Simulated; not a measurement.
# How far is PAW off for SnS?

```
Sn S
1.0
     0.00000    2.90000    2.90000
     2.90000    0.00000    2.90000
     2.90000    2.90000    0.00000
Sn S
1 1
Direct
  0.50000 0.50000 0.50000
  0.00000 0.00000 0.00000
```

Atoms are numbered in the order listed.

The cell is COD entry 1537798, as deposited and not checked against the literature; nothing was relaxed.

No spin–orbit coupling, which matters for the heavy atoms here.

All numbers are computed: DFT, PBE, PAW with the program's default frozen-core files, scalar-relativistic; DFT, PBE, all-electron LAPW, scalar-relativistic.

For PAW: a Γ-centred 9×9×9 k mesh, Fermi–Dirac smearing of 0.03 eV, cutoff 420 eV, no spin polarisation. LAPW targets a basis error of 0.5 meV/atom. The runs share mesh, smearing and spin set-up. Plane-wave (PAW) pressures include the program's estimate of the Pulay term.

Stress and pressure are positive in compression.

Levels count from the Fermi level.

PAW results:

```tsv
quantity	PAW
pressure (GPa)	1.42
highest filled level at L (eV)	-0.247
lowest empty level at L (eV)	0.387
highest filled level at K (eV)	-2.837
lowest empty level at K (eV)	2.839
highest filled level at X (eV)	-4.240
lowest empty level at X (eV)	2.759
```

(1) What does LAPW (all electrons) give for the same quantities?

Results:

(1) 
| quantity | LAPW |
| --- | --- |
| pressure (GPa) | 1.42 |
| highest filled level at L (eV) | -0.247 |
| lowest empty level at L (eV) | 0.387 |
| highest filled level at K (eV) | -2.836 |
| lowest empty level at K (eV) | 2.839 |
| highest filled level at X (eV) | -4.240 |
| lowest empty level at X (eV) | 2.758 |

Run times: of two timed runs behind this (inputs of 2 atoms), the shorter needed 8.6 s of wall time and the longer 10 s, on one thread (processor not recorded). The program was a development build.
